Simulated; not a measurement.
**NbRh: energy along a strain**

NbRh, P4/mmm, a = 2.842 Å, c = 3.809 Å (as given, not relaxed at this level: 4.0 GPa). The structure is a COD entry; whether it is the stable form wasn't checked. The program: r2SCAN, PAW, 500 eV, Γ-centred 16×16×12 mesh on 2 atoms, Gaussian smearing 0.15 eV; no spin polarisation. Cell vectors (Å): 2.842 0.000 0.000; 0.000 2.842 0.000; 0.000 0.000 3.809. The cell is strained by x per cent times the pattern (0 0 0 1 0 0) in the order xx yy zz yz xz xy (engineering shears), with fractional coordinates held. y is the free energy over the start, V0 = 15.383 Å³/atom. Symmetry makes y even in x.

```
x (%) y (meV/atom)
-4.00             ?
-2.00          2.20
 0.00          0.00
 1.00          0.55
 2.50          3.44
 3.00          4.97
 3.50          6.78
```

Problem. Fit y = c2 x² + c4 x⁴ to the other rows, get the stiffness along the pattern, and predict the missing energy.

Solution. Least squares on the rows shown. y = 0.5480 x² + 0.0004494 x⁴. The clamped-ion stiffness p·C·p = 2 × 5.480 eV × 160.2 / 15.383 Å³ = 114 GPa, which is C44 in these axes (second derivative at the start, which stands under stress). At x = -4.00 the fit asked for gives 8.88 meV/atom. The run gave 8.88 meV/atom, the same to the digits shown.

Time and hardware: 7 of the runs behind this (r2SCAN single point; inputs of 2 atoms) took 33 to 80 s of wall time each (median 62 s), on one thread of Arm Neoverse V1. Launch command: `dft run input.yaml --threads 1 --pin off --max-ram 2560MiB --backend cpu --events-out ev --progress --plain --runs-dir out`. The hosts were shared, and the program was a development build.
